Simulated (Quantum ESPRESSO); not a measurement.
Input of a Quantum ESPRESSO 7.5 run:

Contents of pw.in:

```
&CONTROL
  calculation = 'scf'
  prefix = 'pwscf'
  outdir = './tmp'
  pseudo_dir = './pseudo'
  tprnfor = .true.
  tstress = .true.
  disk_io = 'nowf'
/
&SYSTEM
  ibrav = 0
  nat = 6
  ntyp = 6
  ecutwfc = 56
  ecutrho = 448
  nbnd = 37
  occupations = 'smearing'
  smearing = 'gaussian'
  degauss = 0.00367493
  nspin = 2
  starting_magnetization(1) = 0
  starting_magnetization(2) = 0
  starting_magnetization(3) = 0.0769
  starting_magnetization(4) = -0
  starting_magnetization(5) = -0
  starting_magnetization(6) = -0.0769
/
&ELECTRONS
  conv_thr = 2.4d-07
  electron_maxstep = 100
  mixing_beta = 0.7
  mixing_ndim = 20
/
ATOMIC_SPECIES
S1    32.0600 s_lda_v1.4.uspp.F.UPF
Se1   78.9710 se_lda_v1.uspp.F.UPF
Ta1  180.9479 ta_lda_v1.uspp.F.UPF
S2    32.0600 s_lda_v1.4.uspp.F.UPF
Se2   78.9710 se_lda_v1.uspp.F.UPF
Ta2  180.9479 ta_lda_v1.uspp.F.UPF
CELL_PARAMETERS angstrom
   3.4333282300    0.0000000000    0.0000000000
  -1.7166641100    2.9733494600    0.0000000000
   0.0000000000    0.0000000000   12.7999017000
ATOMIC_POSITIONS crystal
S1     0.3333333333    0.6666666667    0.1227475000
Se1    0.6666666667    0.3333333333    0.3719540000
Ta1    0.0000000000    0.0000000000    0.0052985000
S2     0.3333333333    0.6666666667    0.6227475000
Se2    0.6666666667    0.3333333333    0.8719540000
Ta2    0.0000000000    0.0000000000    0.5052985000
K_POINTS automatic
4 4 1 0 0 0
HUBBARD {ortho-atomic}
U Ta1-5d 2.0
U Ta2-5d 2.0
```

Potentials or basis: GBRV 1.5 LDA.

The run is started by

```console
$ OMP_NUM_THREADS=1 mpirun -n 2 pw.x -in pw.in > pw.out
```

Q: What does it give for the absolute moment?

A: 0.01 μB per cell.

Q: What does it give for the pressure?

A: -6.1 GPa.

Q: What does it give for the net moment?

A: 0.00 μB per cell.

Q: Estimate the largest force.

A: 0.613 eV/Å.

Stress tensor (GPa, compression positive):
```
-6.18  0.00  0.00
 0.00 -6.18  0.00
 0.00  0.00 -5.84
```

Caveat: the k mesh is coarse (spacing up to 0.53 Å⁻¹), so the values aren't converged. The state reached can hang on the start; a lower one may exist.

Run time: the LDA+U single point behind this (6 atoms in its input) needed 2.1 min (wall time) on 2 MPI ranks of Arm Neoverse V1. The host was shared with other jobs.
